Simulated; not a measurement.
## Structures of As2Ir: which is lowest?

Plane-wave DFT with scalar-relativistic PAW potentials, cutoff 420 eV, Γ-centred meshes chosen by cell and gap, Gaussian smearing with energies taken to zero width. Every cell was relaxed (cell and atoms) in a run of its own, within the symmetry of its start. Functional: PBE.

Relaxed structures (starts from databases or built by putting these elements on another compound's sites):
A. P4_2/mnm, 6 atoms in the computed cell, a = 5.621 Å, c = 3.905 Å; sites (symmetry × multiplicity) As m.2m × 4, Ir m.mm × 2; start: built
B. P2_1/c, 12 atoms in the computed cell, a = 6.135 Å, b = 6.143 Å, c = 6.239 Å, β = 113.0°; sites (symmetry × multiplicity) As 1 × 4 + 1 × 4, Ir 1 × 4; start: database

Problem. Rank them by energy. Could pressure change the order?

Solution.
| structure | group | E − E(lowest) (meV/atom) | V (Å³/atom) | gap on mesh (eV) |
| --- | --- | --- | --- | --- |
| B | P2_1/c | 0.0 | 18.04 | 0.82 |
| A | P4_2/mnm | 457 | 20.57 | 0.00 |

B is lowest, 457 meV/atom under A. The lowest is also the densest of these, so pressure wouldn't bring one of the others in at first order. Other structures may lie lower than all of these, and vibrations aren't counted.

Spin-orbit coupling is left out, which matters for the bands of heavy elements.

Of two timed runs behind this (PBE cell relaxation; inputs of 6 to 12 atoms), the shorter needed 2.3 min of wall time and the longer 3 min, on 1 to 4 threads of Arm Neoverse V1 or Intel Xeon Platinum 8259CL (Skylake/Cascade Lake). The hosts were shared with other jobs. The program was a development build.
